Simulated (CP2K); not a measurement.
# AlIr under changes of volume

One of the cells (13.427 Å³/atom); the others are scaled copies at fixed shape and fractional positions:

```
CELL_PARAMETERS angstrom
2.99455 0.00000 0.00000
0.00000 2.99455 0.00000
0.00000 0.00000 2.99455
ATOMIC_POSITIONS crystal
Ir 0.50000 0.50000 0.50000
Al 0.00000 0.00000 0.00000
```

The cell comes from a database or a generator and needn't be the stable form of this composition.

```yaml
Program: CP2K 2026.2
Functional: r2SCAN
Potentials_or_basis: POTENTIAL_UZH Ir GTH-SCAN-q17, Al GTH-SCAN-q3; TZVP-MOLOPT-SCAN-GTH basis
Density_cutoff: 9184 eV
k_mesh: 9 × 9 × 9
Occupations: fermi-dirac, width 0.05 eV
Spin: no spin polarisation
```

```csv
volume (Å³/atom),energy over the lowest point (meV/atom),pressure (GPa)
12.621,21.73,12.9
12.890,5.72,6.4
13.158,0.00,0.6
13.427,3.42,-4.5
13.695,?,?
13.964,33.92,-13.2
14.232,59.36,-16.9
```

What does the run at 13.695 Å³/atom give?

Energy over the lowest point 15.02 meV/atom; pressure -9.1 GPa.

Worked out: A Birch-Murnaghan fit of order 3 (a polynomial in V^(-2/3)) to the other rows has its minimum at 13.19 Å³/atom with B0 = V·E''(V) = 265 GPa and B' = 4.5. It gives 14.98 meV/atom at 13.695 Å³/atom, against the run's 15.02, and -dE/dV = -9.2 GPa, against -9.1.

Energies are extrapolated to zero smearing.

Caveats: the basis of atomic orbitals isn't converged, which shifts pressures, moduli and gaps.

Timing: 7 timed runs behind this (r2SCAN single point; inputs of 2 atoms) took 46 to 62 s of wall time each (median 52 s), on one thread of Arm Neoverse V2. Launch command: `OMP_NUM_THREADS=1 cp2k.psmp -i alir_eos.inp -o alir_eos.out`. The hosts were shared, so the times are rough.
